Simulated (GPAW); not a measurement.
Runs of GPAW 26.7.0 on CdS (Greenockite). It takes space group P6_3mc (No. 186, hexagonal). The conventional cell has a = 4.150 Å, b = 4.150 Å, c = 6.737 Å, α = 90.00°, β = 90.00°, γ = 120.00°. Cd (site symmetry 3m) is surrounded by 4 S at 2.53 to 2.54 Å. S (site symmetry 3m) has 4 Cd at 2.53 to 2.54 Å as nearest neighbours. 

```csv
task,level,potentials or basis,spin,cell,k mesh,band path,band points,spin axis theta (degrees),spin axis phi (degrees),soc after scf,gap on the mesh (eV),pressure (GPa),relaxed volume (Å³/atom)
band structure,RPBE,"the program's PAW data sets (release 1.2.1) made for this functional, pw","SOC, no magnetisation",as given,5 × 5 × 3,"GMKGALHA,LM,KH",100,54.7,45,second variation,1.35,4.1,-
relaxation of cell and atoms,PBEsol+D3(BJ)+ATM,"PAW data sets generated in the run's folder for this functional, pw",off,relaxed,6 × 6 × 3,-,-,-,-,-,1.13,0.0,24.03
relaxation of cell and atoms,PW91+D3(BJ),"PAW data sets generated in the run's folder for this functional, pw",off,relaxed,5 × 5 × 3,-,-,-,-,-,1.13,0.1,25.18
relaxation of cell and atoms,PBEsol+D3(BJ),"PAW data sets generated in the run's folder for this functional, pw",off,relaxed,6 × 6 × 3,-,-,-,-,-,1.14,0.0,23.94
relaxation of cell and atoms,revPBE+D4,"the program's PAW data sets (release 1.2.1) made for this functional, pw",off,relaxed to 20 GPa,5 × 5 × 3,-,-,-,-,-,1.40,20.0,-
relaxation of cell and atoms,PBEsol,"PAW data sets generated in the run's folder for this functional, pw",off,relaxed,6 × 6 × 3,-,-,-,-,-,(b),-0.1,24.64
relaxation of cell and atoms,PBEsol+D3,"PAW data sets generated in the run's folder for this functional, pw",off,relaxed,6 × 6 × 3,-,-,-,-,-,1.14,0.0,23.95
relaxation of cell and atoms,mBEEF,"GPAW PAW data sets (gpaw-data 1.2.1), pw",off,relaxed,5 × 5 × 3,-,-,-,-,-,1.86,0.0,(a)
```

Alike in all rows: cutoff (eV) 600; smearing fermi-dirac 0.05 eV.

Task: Fill in the values left out.

Result: (a) 25.75; (b) 1.08.

Caveats: the real-space grid changes only in steps as the cell moves (some runs); spin-orbit coupling was added after a scalar SCF, so levels and gaps hold it while energy, forces, pressure and moments don't (some runs); this program's spin-orbit splittings come out too wide for heavy elements (some runs); the volume moved by over 15 % at a fixed basis, so the end points are rough (some runs); the PAW data sets were made with another functional, which shifts forces and pressure a little (some runs).

A k mesh can miss the band edges, and rows without SOC leave out spin-orbit coupling on Cd.

Runs at the PBE level aren't shown here.

Cost: 8 timed runs behind this (inputs of 4 atoms) needed 47 s to 13 min of wall time each (median 3.2 min), on one thread of various Arm Neoverse and Intel Xeon processors. Among them: PW91+D3(BJ) cell relaxation, 47 s; RPBE band structure, 2.4 min; PBEsol cell relaxation, 2.7 min; PBEsol+D3(BJ) cell relaxation, 3.3 min; revPBE+D4 cell relaxation, 10 min; mBEEF cell relaxation, 13 min. The times give a sense of scale, and aren't a controlled comparison. The hosts were shared with other jobs, which can slow a run.
